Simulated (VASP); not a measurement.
# AgCl (Fm-3m) in VASP: single point with PBE

Aim: the single point of AgCl with PBE.

Everything below comes from runs of VASP 6.6.1. Logs are shortened: lines on timing, memory, paths and dates and some standing lists are left out, and cuts for length are marked.

**What was measured.**

From a printed reference work, data compilation, for a bulk crystal of AgCl: band gap 3.249 eV (indirect).

The results are compared with them further down.

**1. Starting point**

Symmetry: Fm-3m, No. 225, cubic system. The conventional cell has a = 5.609 Å, b = 5.609 Å, c = 5.609 Å, α = 90.00°, β = 90.00°, γ = 90.00°. Ag (site symmetry m-3m) is surrounded by 6 Cl at 2.80 Å. Cl (site symmetry m-3m) is surrounded by 6 Ag at 2.80 Å.

The cell is a database's computed one.

**2. Single point, PBE**

File INCAR:

```
PREC     = Accurate       # precision mode
ENCUT    = 520            # plane-wave cutoff, eV
EDIFF    = 1E-6           # SCF threshold, eV
ISMEAR   = 0              # smearing method
SIGMA    = 0.02           # smearing width, eV
LREAL    = False          # projectors in reciprocal space
LASPH    = True           # aspherical terms in the spheres
NELM     = 100            # most SCF steps
ALGO     = Fast           # electronic algorithm
ISIF     = 2              # what is computed and relaxed
LWAVE    = False          # write WAVECAR
LCHARG   = False          # write CHGCAR
GGA      = PE             # functional
NBANDS   = 16             # bands
```

File KPOINTS:

```
regular mesh
0
Gamma
  8 8 8
```

File POSCAR:

```
AgCl
1.0
    0.0000000000      2.8045367217      2.8045367217
    2.8045367217      0.0000000000      2.8045367217
    2.8045367217      2.8045367217      0.0000000000
Ag Cl
1 1
Direct
    0.0000000000      0.0000000000      0.0000000000
    0.5000000000      0.5000000000      0.5000000000
```

Potentials or basis: VASP PAW PBE potentials, release 64 (Ag, Cl).

The run is started by

```console
$ cat potpaw_PBE.64/Ag/POTCAR potpaw_PBE.64/Cl/POTCAR > POTCAR
$ mpirun -np 1 vasp_std > vasp.out
```

OUTCAR:

```text
PREC = Accurate
   ENCUT = 520
   EDIFF = 1E-6
   ISMEAR = 0
   LREAL = False
   LASPH = True
   NELM = 100
   ISIF = 2
   GGA = PE

 ion  position               nearest neighbor table
   1  0.000  0.000  0.000-   2 2.80   2 2.80   2 2.80   2 2.80   2 2.80   2 2.80
   2  0.500  0.500  0.500-   1 2.80   1 2.80   1 2.80   1 2.80   1 2.80   1 2.80

  LATTYP: Found a face centered cubic cell.
 ALAT       =     5.6090734434

  Lattice vectors:

 A1 = (   0.0000000000,   2.8045367217,   2.8045367217)
 A2 = (   2.8045367217,   0.0000000000,   2.8045367217)
 A3 = (   2.8045367217,   2.8045367217,   0.0000000000)

Analysis of symmetry for initial positions (statically):
=====================================================================
 Subroutine PRICEL returns:
 Original cell was already a primitive cell.

 Routine SETGRP: Setting up the symmetry group for a
 face centered cubic supercell.

 Subroutine GETGRP returns: Found 48 space group operations
 (whereof 48 operations were pure point group operations)
 out of a pool of 48 trial point group operations.

The static configuration has the point symmetry O_h .

Analysis of symmetry for dynamics (positions and initial velocities):
=====================================================================
 Subroutine PRICEL returns:
 Original cell was already a primitive cell.

 Routine SETGRP: Setting up the symmetry group for a
 face centered cubic supercell.

 Subroutine GETGRP returns: Found 48 space group operations
 (whereof 48 operations were pure point group operations)
 out of a pool of 48 trial point group operations.

The dynamic configuration has the point symmetry O_h .

 Subroutine INISYM returns: Found 48 space group operations
 (whereof 48 operations are pure point group operations),
 and found     1 'primitive' translations

----------------------------------------------------------------------------------------

                                     Primitive cell

  volume of cell :      44.1178

  direct lattice vectors                    reciprocal lattice vectors
     0.000000000  2.804536722  2.804536722    -0.178282565  0.178282565  0.178282565
     2.804536722  0.000000000  2.804536722     0.178282565 -0.178282565  0.178282565
     2.804536722  2.804536722  0.000000000     0.178282565  0.178282565 -0.178282565

  length of vectors
     3.966213868  3.966213868  3.966213868     0.308794460  0.308794460  0.308794460

  position of ions in fractional coordinates (direct lattice)
     0.000000000  0.000000000  0.000000000
     0.500000000  0.500000000  0.500000000

  ion indices of the primitive-cell ions
   primitive index   ion index
                 1           1
                 2           2

----------------------------------------------------------------------------------------

 KPOINTS: regular mesh

Automatic generation of k-mesh.
 Grid dimensions read from file:
 generate k-points for:    8    8    8

 Generating k-lattice:

  Cartesian coordinates                     Fractional coordinates (reciprocal lattice)
    -0.022285321  0.022285321  0.022285321     0.125000000  0.000000000  0.000000000
     0.022285321 -0.022285321  0.022285321     0.000000000  0.125000000  0.000000000
     0.022285321  0.022285321 -0.022285321     0.000000000  0.000000000  0.125000000

  Length of vectors
     0.038599308  0.038599308  0.038599308

  Shift w.r.t. Gamma in fractional coordinates (k-lattice)
     0.000000000  0.000000000  0.000000000

 Subroutine IBZKPT returns following result:
 ===========================================

 Found     29 irreducible k-points:

 Following reciprocal coordinates:
            Coordinates               Weight
  0.000000  0.000000  0.000000      1.000000
  0.125000  0.000000  0.000000      8.000000
  0.250000  0.000000  0.000000      8.000000
  0.375000  0.000000  0.000000      8.000000
  0.500000  0.000000  0.000000      4.000000
  0.125000  0.125000  0.000000      6.000000
[... 16 lines left out ...]
  0.500000  0.250000  0.125000     48.000000
 -0.375000  0.250000  0.125000     24.000000
 [... further k-points ...]
   k-points           NKPTS =     29   k-points in BZ     NKDIM =     29   number of bands    NBANDS=     16
   number of dos      NEDOS =    301   number of ions     NIONS =      2
   total plane-waves  NPLWV =  27000
   dimension x,y,z NGX =    30 NGY =   30 NGZ =   30
   dimension x,y,z NGXF=    60 NGYF=   60 NGZF=   60
   ions per type =               1   1
   NGX,Y,Z   is equivalent  to a cutoff of  12.57, 12.57, 12.57 a.u.
   NGXF,Y,Z  is equivalent  to a cutoff of  25.15, 25.15, 25.15 a.u.
 SYSTEM =  unknown system
   PREC   = accura    normal or accurate (medium, high low for compatibility)
   ISTART =      0    job   : 0-new  1-cont  2-samecut
   ICHARG =      2    charge: 1-file 2-atom 10-const
   ISPIN  =      1    spin polarized calculation?
   LNONCOLLINEAR =      F non collinear calculations
   LSORBIT =      F    spin-orbit coupling
   LASPH  =      T    aspherical Exc in radial PAW
   ENCUT  =  520.0 eV  38.22 Ry    6.18 a.u.   7.37  7.37  7.37*2*pi/ulx,y,z
   NELM   =    100;   NELMIN=  2; NELMDL= -5     # of ELM steps
   EDIFF  = 0.1E-05   stopping-criterion for ELM
   LREAL  =      F    real-space projection
   EDIFFG = 0.1E-04   stopping-criterion for IOM
   NSW    =      0    number of steps for IOM
   IBRION =     -1    ionic relax: 0-MD 1-quasi-New 2-CG
   NFREE  =      0    steps in history (QN), initial steepest desc. (CG)
   ISIF   =      2    stress and relaxation
   ISYM   =      2    0-nonsym 1-usesym 2-fastsym
   POTIM  = 0.5000    time-step for ionic-motion
   TEBEG  =    0.0;   TEEND  =   0.0 temperature during run
   PSTRESS=    0.0 pullay stress
   NELECT =      18.0000    total number of electrons
   NUPDOWN=      -1.0000    fix difference up-down
   EMIN   =  10.00;   EMAX   =-10.00  energy-range for DOS
   EFERMI =   0.00;   METHOD = LEGACY
   ISMEAR =     0;   SIGMA  =   0.02  broadening in eV -4-tet -1-fermi 0-gaus
   EFERMI_NEDOS =   21; number of points for ismear=-14 and -15
   IALGO  =     68    algorithm
   IMIX   =      4    mixing-type and parameters
     AMIX     =   0.40;   BMIX     =  1.00
     AMIX_MAG =   1.60;   BMIX_MAG =  1.00
  volume/ion in A,a.u.               =      22.06       148.86
  Fermi-wavevector in a.u.,A,eV,Ry     =   1.214212  2.294528 20.059217  1.474311
  Thomas-Fermi vector in A             =   2.349639
   LORBIT       =      0    0 simple, 1 ext, 2 COOP (PROOUT), +10 PAW based schemes
   GGA     = PE    functional components
   LHFCALC =     F    Hartree Fock is set to
   AEXX    =    0.0000 exact exchange contribution
   IVDW    =     0    specifies the selected vdW correction
   LEPSILON=     F    determine dielectric tensor
   LRPA    =     F    only Hartree local field effects (RPA)
 non-spin polarized calculation
 RMM-DIIS sequential band-by-band and
 Gauss-broadening in eV      SIGMA  =   0.02
  energy-cutoff  :      520.00
  volume of cell :       44.12
 maximum number of plane-waves:      1243
 NGX is ok and might be reduce to    30
   NGX = 15   NGY = 15   NGZ = 15

 number of electron      17.9999995 magnetization

 Free energy of the ion-electron system (eV)
  ---------------------------------------------------
  ext. energy  EPLUGINS =         0.00000000
  ---------------------------------------------------
  free energy    TOTEN  =        -5.40123492 eV

  energy without entropy =       -5.40123492  energy(sigma->0) =       -5.40123492

 E-fermi :   3.5581     XC(G=0):  -9.7889

 val. band max:        3.3966379538   @ k =   0.5000   0.0000   0.0000
 cond. band min:       4.3163419769   @ k =   0.0000   0.0000   0.0000
 fundamental gap:      0.9197040231
 Fermi energy:         3.5580911928

 k-point     1 :       0.0000    0.0000    0.0000
  band No.  band energies     occupation
      1     -11.5298      2.00000
      2       1.0884      2.00000
      3       1.0885      2.00000
      4       1.0885      2.00000
      5       1.1277      2.00000
      6       1.1277      2.00000
[... 8 lines left out ...]
     15      16.5141      0.00000
     16      16.5141      0.00000

 k-point     2 :       0.1250    0.0000    0.0000
  band No.  band energies     occupation
      1     -11.4753      2.00000
      2       0.4216      2.00000
      3       0.4744      2.00000
      4       0.4744      2.00000
      5       1.1386      2.00000
      6       1.1386      2.00000
[... 8 lines left out ...]
     15      15.3751      0.00000
     16      16.0498      0.00000

 k-point     3 :       0.2500    0.0000    0.0000
  band No.  band energies     occupation
      1     -11.3387      2.00000
      2      -0.5582      2.00000
      3      -0.0725      2.00000
      4      -0.0725      2.00000
      5       1.2540      2.00000
      6       1.2540      2.00000
[... 8 lines left out ...]
     15      15.6626      0.00000
     16      15.8940      0.00000

 k-point     4 :       0.3750    0.0000    0.0000
  band No.  band energies     occupation
      1     -11.1942      2.00000
      2      -1.2955      2.00000
      3      -0.4214      2.00000
      4      -0.4214      2.00000
      5       1.3737      2.00000
      6       1.3737      2.00000
[... 8 lines left out ...]
     15      16.5385      0.00000
     16      16.5385      0.00000

 k-point     5 :       0.5000    0.0000    0.0000
  band No.  band energies     occupation
      1     -11.1317      2.00000
      2      -1.5656      2.00000
      3      -0.5411      2.00000
      4      -0.5411      2.00000
      5       1.4246      2.00000
      6       1.4246      2.00000
[... 8 lines left out ...]
     15      17.1360      0.00000
     16      17.1364      0.00000

 k-point     6 :       0.1250    0.1250    0.0000
  band No.  band energies     occupation
      1     -11.4591      2.00000
      2      -0.0445      2.00000
      3       0.7509      2.00000
      4       0.7509      2.00000
      5       1.0446      2.00000
      6       1.1529      2.00000
[... 8 lines left out ...]
     15      17.2907      0.00000
     16      17.4442      0.00000
[... 267 lines left out ...]
 k-point    21 :       0.5000    0.5000    0.0000
  band No.  band energies     occupation
      1     -11.1132      2.00000
      2      -0.6794      2.00000
      3       0.5181      2.00000
      4       0.5181      2.00000
      5       0.7920      2.00000
      6       1.3017      2.00000
[... 8 lines left out ...]
     15      18.5544      0.00000
     16      18.5545      0.00000

 k-point    22 :       0.3750    0.2500    0.1250
  band No.  band energies     occupation
      1     -11.2550      2.00000
      2      -0.9188      2.00000
      3      -0.1515      2.00000
      4       0.2113      2.00000
      5       1.1746      2.00000
      6       1.3616      2.00000
[... 8 lines left out ...]
     15      17.5020      0.00000
     16      18.6319      0.00000

 k-point    23 :       0.5000    0.2500    0.1250
  band No.  band energies     occupation
      1     -11.1516      2.00000
      2      -1.1110      2.00000
      3      -0.4295      2.00000
      4      -0.1743      2.00000
      5       1.2840      2.00000
      6       1.4322      2.00000
[... 8 lines left out ...]
     15      17.7213      0.00000
     16      18.4119      0.00000

 k-point    24 :      -0.3750    0.2500    0.1250
  band No.  band energies     occupation
      1     -11.1077      2.00000
      2      -1.1664      2.00000
      3      -0.4673      2.00000
      4      -0.4306      2.00000
      5       1.3643      2.00000
      6       1.4274      2.00000
[... 8 lines left out ...]
     15      16.8183      0.00000
     16      18.2679      0.00000

 [... further k-points ...]

------------------------ aborting loop because EDIFF is reached ----------------------------------------

  FORCE on cell =-STRESS in cart. coord.  units (eV):
  Direction    XX          YY          ZZ          XY          YZ          ZX
  --------------------------------------------------------------------------------------
  -------------------------------------------------------------------------------------
  Total       -0.0259676     -0.0259676     -0.0259676     -0.0000000      0.0000000      0.0000000
  in kB       -0.9430358     -0.9430358     -0.9430358     -0.0000000      0.0000000      0.0000000
  external PRESSURE =      -0.9430358 kB  Pullay stress =       0.0000000 kB

 VOLUME and BASIS-vectors are now :
 -----------------------------------------------------------------------------
  energy-cutoff  :      520.00
  volume of cell :       44.12
      direct lattice vectors                 reciprocal lattice vectors
     0.000000000  2.804536722  2.804536722    -0.178282565  0.178282565  0.178282565
     2.804536722  0.000000000  2.804536722     0.178282565 -0.178282565  0.178282565
     2.804536722  2.804536722  0.000000000     0.178282565  0.178282565 -0.178282565

 POSITION                                       TOTAL-FORCE (eV/Angst)
 -----------------------------------------------------------------------------------
      0.00000      0.00000      0.00000        -0.000000     -0.000000     -0.000000
      2.80454      2.80454      2.80454         0.000000      0.000000      0.000000
 -----------------------------------------------------------------------------------
    total drift:                               -0.000000      0.000000      0.000000

  FREE ENERGIE OF THE ION-ELECTRON SYSTEM (eV)
  ---------------------------------------------------
  free  energy   TOTEN  =        -5.4012349208 eV

  energy  without entropy=       -5.4012349208  energy(sigma->0) =       -5.40123492
```

Run time: 10 s. Hardware: 1 thread of AMD EPYC 9R45 (Zen 5), shared host; peak memory 0.14 GiB.

What came out:

- Free energy: -5.4012 eV
- Pressure: -0.1 GPa
- Band gap on the k mesh: 0.92 eV, indirect (least direct gap 3.08 eV)

Levels at points of the mesh, in eV from the valence-band top:
```
           k point  band 7  band 8  band 9  band 10  band 11  band 12
(0.00, 0.00, 0.00)   -2.18   -2.18   -2.18     0.92    10.87    10.87
(0.50, 0.00, 0.00)   -1.67    0.00    0.00     4.33     6.35     7.73
(0.50, 0.50, 0.00)   -1.86   -1.86   -1.80     2.44     8.07     8.53
```

**3. Comparison with measurements**

Step 2. Against the measured gap of AgCl, 3.249 eV (indirect; a printed reference work, data compilation), the calculated 0.92 eV is off by -2.33 eV. So large a miss can be the level of theory's own, or it may mean another phase, state or a wrong row. Spin-orbit coupling on Ag is left out. The value is that of PBE on a finite k mesh, which can miss the band edges, without temperature or zero-point motion. Semilocal functionals fall short of measured gaps as a rule. The cell is a database's relaxed one, not the measured one, which moves gaps too.
